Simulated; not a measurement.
## Straining AgI

Theory: DFT PBE, scalar-relativistic, plane waves, PAW. (420 eV cutoff, 6×6×4 k-mesh, Gaussian smearing of 0.02 eV, no spin polarisation)

The relaxed crystal:

```
CELL_PARAMETERS angstrom
4.68489 0.00000 0.00000
0.00000 4.68489 0.00000
0.00000 0.00000 6.63386
ATOMIC_POSITIONS crystal
Ag 0.50000 0.00000 0.25000
Ag 0.00000 0.50000 0.75000
I 0.00000 0.00000 0.00000
I 0.50000 0.50000 0.50000
```

Deformation: uniaxial strain along c, with the lengths of a and b and the atoms relaxed and the angles held, all within the symmetry that the strain leaves. Energies are extrapolated to zero smearing. Stress is positive in compression, on the Cartesian axes of the cell above. Gaps are Kohn–Sham gaps over the whole zone.

Spin-orbit coupling is left out, which matters for the bands and energies of heavy elements.

Strains computed: -6.0, -4.0, -2.0, +2.0, +4.0, +6.0 %.

Question: At which strain does the energy stand 1.6 meV/atom over the relaxed crystal with σxx = 0.00, σyy = 0.00, σzz = 0.34 GPa?

Answer: -4.0 %. The gap there is 1.29 eV against 1.34 unstrained.

Timing: 13 of the runs behind this (inputs of 4 atoms) took 8.8 to 50 s of wall time each (median 37 s), on one thread (processor not recorded). Among them: PBE single point, 8.8 s; PBE cell relaxation (5 runs), 46 to 50 s each. Each time covers all that its run computed. The program was a development build.
